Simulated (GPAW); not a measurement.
Here is a GPAW 26.7.0 calculation.

Contents of run.py:

```python
from ase import Atoms
from ase.dft.bandgap import bandgap
from ase.io import write
from gpaw import GPAW, PW, setup_paths
from gpaw.response.df import DielectricFunction

setup_paths.insert(0, '.')

atoms = Atoms(['Ta', 'C'],
              cell=[[0.0, 2.223, 2.223],
                    [2.223, 0.0, 2.223],
                    [2.223, 2.223, 0.0]],
              scaled_positions=[[0.0, 0.0, 0.0],
                                [0.5, 0.5, 0.5]],
              pbc=True)

calc = GPAW(mode=PW(650),
            xc='PBEsol',
            kpts={'size': (8, 8, 8), 'gamma': True},
            occupations={'name': 'fermi-dirac', 'width': 0.05},
            setups={'Ta': ':d,3.0'},
            nbands=19,
            convergence={'density': 1e-06},
            maxiter=75,
            txt='gpaw.txt')
atoms.calc = calc
energy = atoms.get_potential_energy()
calc.write('gs.gpw')
write('result.traj', atoms)
print(f'Energy: {energy:.6f} eV')
print('Fermi level:', round(calc.get_fermi_level(), 4), 'eV')
print(f'Gap: {bandgap(calc)[0]:.4f} eV, direct: {bandgap(calc, direct=True)[0]:.4f} eV')

dense = calc.fixed_density(kpts={'size': (23, 23, 23), 'gamma': True},
                           nbands=31, convergence={'bands': 25, 'eigenstates': 1e-7},
                           update_fermi_level=True, txt='dense.txt')
dense.write('dense.gpw', mode='all')

df = DielectricFunction('dense.gpw', frequencies={'type': 'nonlinear', 'domega0': 0.1, 'omega2': 10},
                        eta=0.02, ecut=50, nbands=25, rate='eta', txt='df.txt')
for direction in ['x']:
    df.get_dielectric_function(xc='ALDA', direction=direction, filename=f'df_{direction}.csv')
```

Potentials or basis: PAW data sets generated in the run's folder for this functional, pw.

Run with:

```bash
$ gpaw-setup -f PBEsol C Ta
$ OMP_NUM_THREADS=1 python run.py
```

Task: Predict the band gap on the k mesh.

Result: None (metal or under the smearing width).

Dielectric function (mean over the directions given):
| energy (eV) | real part | imaginary part |
| --- | --- | --- |
| 0.72 | -119.80 | 14.19 |
| 0.93 | -65.30 | 9.92 |
| 1.26 | -35.56 | 13.46 |
| 1.60 | -18.18 | 10.08 |
| 1.95 | -9.49 | 7.11 |
| 2.18 | -8.44 | 4.90 |
| 2.54 | -0.57 | 3.52 |
| 2.91 | 2.86 | 5.52 |
| 3.17 | 1.56 | 4.66 |
| 3.56 | 6.27 | 5.26 |
| 3.82 | 5.37 | 8.52 |
| 4.23 | 9.11 | 8.50 |
| 4.65 | 8.28 | 14.39 |
| 4.94 | 0.82 | 15.72 |
| 5.38 | 0.23 | 9.94 |
| 5.68 | -0.59 | 9.95 |
| 6.15 | -0.15 | 9.33 |
| 6.63 | 0.43 | 7.93 |
| 6.96 | 1.13 | 8.70 |
| 7.46 | -0.06 | 8.68 |
| 7.81 | -1.77 | 7.46 |
| 8.34 | 0.09 | 5.62 |
| 8.71 | 0.52 | 6.19 |
| 9.27 | -1.83 | 8.10 |
| 9.86 | -1.54 | 4.76 |
| 10.26 | -1.71 | 5.60 |
| 10.88 | -2.02 | 4.38 |
| 11.31 | -0.73 | 3.71 |
| 11.96 | -2.48 | 5.15 |
| 12.65 | -3.06 | 3.68 |
| 13.12 | -2.95 | 2.60 |
| 13.85 | -2.40 | 1.63 |
| 14.35 | -1.67 | 1.71 |
| 15.13 | -1.61 | 1.65 |
| 15.94 | -1.37 | 0.94 |
| 16.50 | -0.88 | 0.77 |
| 17.36 | -0.34 | 0.92 |
| 17.96 | -0.31 | 1.16 |
| 18.90 | -0.61 | 1.15 |
| 19.87 | -0.48 | 0.89 |

Caveat: the intraband term hangs on this k mesh; the long-wavelength limit can be off by several per cent where d states take part; response on these states lacks terms of the Hamiltonian; these spectra lack excitons; U without spin polarisation on a metal has little footing; the U is typed as a test and isn't derived for this compound. Spin-orbit coupling is left out, which matters for the levels of Ta.

The GPAW run behind this (2 atoms in its input) needed 3.9 min on one thread of Intel Xeon Platinum 8259CL (Skylake/Cascade Lake). The host was shared, so the time is rough.
